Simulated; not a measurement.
## How much do the gradients of BeF2 depend on the method?

Cell: a COD entry whose atoms were relaxed with PBE, the cell held.

Space group I-43m (No. 217); a = 8.5297 Å.

| site | Wyckoff | site symmetry | x | y | z |
| --- | --- | --- | --- | --- | --- |
| Be | 12d | -4.. | 0.2500 | 0.5000 | 0.0000 |
| F | 24g | ..m | 0.1449 | 0.1449 | 0.5392 |

One atom of each set is listed; the run and its k-mesh use a cell of 18 atoms with edges of 7.39, 7.39, 7.39 Å.

First run. The numbers come from a DFT calculation (PBE, plane waves and PAW, scalar-relativistic, 420 eV cutoff, Γ-centred 4×4×4 k-points, Fermi–Dirac smearing 0.02 eV).

| site | V_zz (10²¹ V/m²) | η |
| --- | --- | --- |
| Be | -0.048 | 0.00 |
| F | 11.08 | 0.13 |

Second run. The same atoms and settings, except that the functional is r2SCAN and the cutoff is 500 eV.

Question: What does the second run give?

Answer: 

| site | V_zz | η | change of V_zz |
| --- | --- | --- | --- |
| Be | -0.038 | 0.00 | +0.01 |
| F | 10.92 | 0.13 | -0.16 |

The largest change of V_zz is on F, from 11.08 to 10.92. In per cent, |V_zz| changes by -1 on F (all sites that start above 0.5).

Of two timed runs behind this (inputs of 18 atoms), the shorter needed 41 s of wall time and the longer 54 s, on one thread of Arm Neoverse V1. Launch command: `dft run input.yaml --threads 1 --pin off --max-ram 2560MiB --backend cpu --events-out ev --progress --plain --runs-dir out`. The hosts were shared, and the program was a development build.
